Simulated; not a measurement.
Is this GaFe₃ result the lowest state?

System: GaFe₃, a measured crystal structure (space group Pm-3m); the cell holds 4 atoms. Source: COD entry 1525358, which need not be the ambient phase.

Level of theory: DFT, PBE, PAW, plane waves, scalar-relativistic (development build ahead of 0.2.0).

```yaml
crystal:
  lattice:
    - [3.679, 0.0, 0.0]
    - [0.0, 3.679, 0.0]
    - [0.0, 0.0, 3.679]
  atoms:
    - { symbol: Fe, position: [0.0, 0.5, 0.5], spin: 2.6 }
    - { symbol: Fe, position: [0.5, 0.0, 0.5], spin: -2.6 }
    - { symbol: Fe, position: [0.5, 0.5, 0.0], spin: -2.6 }
    - { symbol: Ga, position: [0.0, 0.0, 0.0] }
magnetization:
  spin_polarized: true
hamiltonian:
  xc: pbe
  pseudopotentials: { kind: paw }
basis:
  ecutwfc: 420
kpoints:
  mp_grid: { grid: [8, 8, 8] }
scf:
  occupations: { method: gaussian, width: 0.05 }
  lower_state_search: "off"
output:
  forces: true
  stress: true
```

Wall time and machine: 17 s on 2 threads of Arm Neoverse V2 (shared host), peak memory 0.5 GiB.

The end of the output:

```
SCF converged after 23 iterations
Magnetization: -2.1813 μB (29.4093 up, 31.5907 down)
Absolute magnetization: 6.5686 μB (∫|ρ↑−ρ↓|, with the PAW one-centre terms)
Spin contamination: 1.8536 ħ² per cell (⟨S²⟩ above its minimum at these occupations)
Per-site moments (μB) at R_I (Å): [(2.0353, 1.0730), (-2.1333, 1.0730), (-2.1333, 1.0730), (0.0250, 1.0730)]
Free energy (F): -17224.207504 eV
Harris-Foulkes:  -17224.207504 eV  (|F-HF|=3.46e-9)
Internal energy: -17224.201900 eV  (E = F + TS)
E sigma→0 (E₀):  -17224.204702 eV
Entropy (-TS):   -0.005604 eV (-1.401 meV/atom)
Fermi energy:    16.639806 eV
--- Forces (eV/Å), atoms counted from 1 ---
  atom   1  Fe     0.00000000    -0.00000000     0.00000000
  atom   2  Fe     0.00000000     0.00000000     0.00000000
  atom   3  Fe    -0.00000000     0.00000000     0.00000000
  atom   4  Ga    -0.00000000     0.00000000     0.00000000
--- Stress (GPa, compression-positive) ---
        3.342864      -0.000000       0.000000
       -0.000000      -8.988064       0.000000
        0.000000       0.000000      -8.988064
  P = ⅓ Tr σ = -4.8778 GPa (-48.778 kbar)
```

Site moments are taken inside atomic spheres and don't add up to the total.

Q: The run converged. Is this the lowest state of the cell, and if not, what lies lower and how is it reached?

A: No. A state 191 meV/atom (0.764 eV per cell) lower exists in this cell: ferromagnetic, site moments Fe1 2.41, Fe2 2.41, Fe3 2.41 μB, total 6.98 μB per cell, no gap on the k-mesh. It was reached from: parallel moments, default search for lower states [Fe1 4.00, Fe2 4.00, Fe3 4.00 μB]; spin on, no moments given (the program may seed its own), plain SCF. The wrong state matters: the pressure is -3.3 GPa there against -4.9 GPa here. Orders that need a larger cell or non-collinear spins weren't tried.
